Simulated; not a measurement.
Runs of the program on Pa. The structure is tetragonal, space group I4/mmm (No. 139). Conventional cell: a = 3.925 Å, b = 3.925 Å, c = 3.238 Å, α = 90.00°, β = 90.00°, γ = 90.00°. Around Pa (site symmetry 4/mmm) lie 10 Pa at 3.21 to 3.24 Å.

```tsv
task	level	potentials or basis	spin	U	cell	k mesh	cutoff (eV)	smearing	start of the occupations	double counting	hubbard projectors	sphere radius (all atoms)	basis error allowed	other keys	gap on the mesh (eV)	pressure (GPa)	moment (μB)
density of states	PBEsol	all-electron LAPW, relativistic spinors	non-collinear, ferromagnetic start, SOC	-	as given	8 × 8 × 8	239	gaussian 0.01 eV	-	-	-	-	0.001 eV/atom	-	none	-5.9	(b)
single point	PBE+D4	all-electron LAPW, point nuclei	non-collinear, ferromagnetic start	-	volume scaled by 1.04	8 × 8 × 8	185	methfessel-paxton 0.1 eV	-	-	-	-	0.002 eV/atom	-	none	(a)	0.00
single point	PBE	all-electron LAPW, scalar-relativistic	off	-	as given	8 × 8 × 8	182	fermi-dirac 0.02 eV	-	-	-	-	0.003 eV/atom	-	none	-1.4	-
relaxation of cell and atoms	RPBE+U	all-electron PAW datasets made for the crystal	off	Pa f U = 7 eV	relaxed	11 × 11 × 11	-	gaussian 0.05 eV	auto	fll	augmentation-sphere	-	-	-	none	0.0	-
band structure	Slater exchange only	all-electron LAPW, relativistic spinors	non-collinear, random start, SOC	-	as given	8 × 8 × 8	238	gaussian 0.05 eV	-	-	-	-	0.001 eV/atom	-	-	1.1	0.00
band structure	PBE+U	all-electron LAPW, scalar-relativistic	non-collinear, ferromagnetic start	Pa f U = 5 eV	as given	8 × 8 × 8	222	fermi-dirac 0.1 eV	auto	fll	ortho-atomic	1.558 Å	0.001 eV/atom	hamiltonian.pseudopotentials.lapw.muffin_tin_radii = 1.558	-	15.4	0.00
```

**Question.** Fill in the values left out.

**Answer.** (a) -7.9; (b) 0.05.

Caveats: an open f shell can end in a state above the lowest; the k mesh is thin for a metal, which can move the energy by tens of meV per atom (some runs); spin-orbit coupling is left out, which moves the levels of the heavy elements (some runs); the starting moments weren't kept (some runs); the U is typed as a test and isn't derived for this compound (some runs); the program listed the state as in doubt (some runs); pairwise dispersion overbinds metals, which lowers pressure and volume (some runs).

A k mesh can miss the band edges, and rows without SOC leave out spin-orbit coupling on Pa.

A gap of «none» marks a metal or a gap under the smearing width.

The runs don't all hold the same shells in valence.

Timing: 6 timed runs behind this took 2.4 s to 5 min of wall time each (median 50 s), on 2 threads of AMD EPYC 9R14 (Zen 4) or Intel Xeon Platinum 8488C (Sapphire Rapids). Of these: PBE single point, 2.4 s; PBE+U band structure, 39 s; RPBE+U cell relaxation, 45 s; PBE+D4 single point, 55 s. Launch command: `dft run input.yaml --threads 2 --pin off --max-ram 5120MiB --backend cpu --events-out ev --progress --plain --runs-dir out`. Each time covers all that its run computed. The hosts were shared with other jobs. The program was a development build.
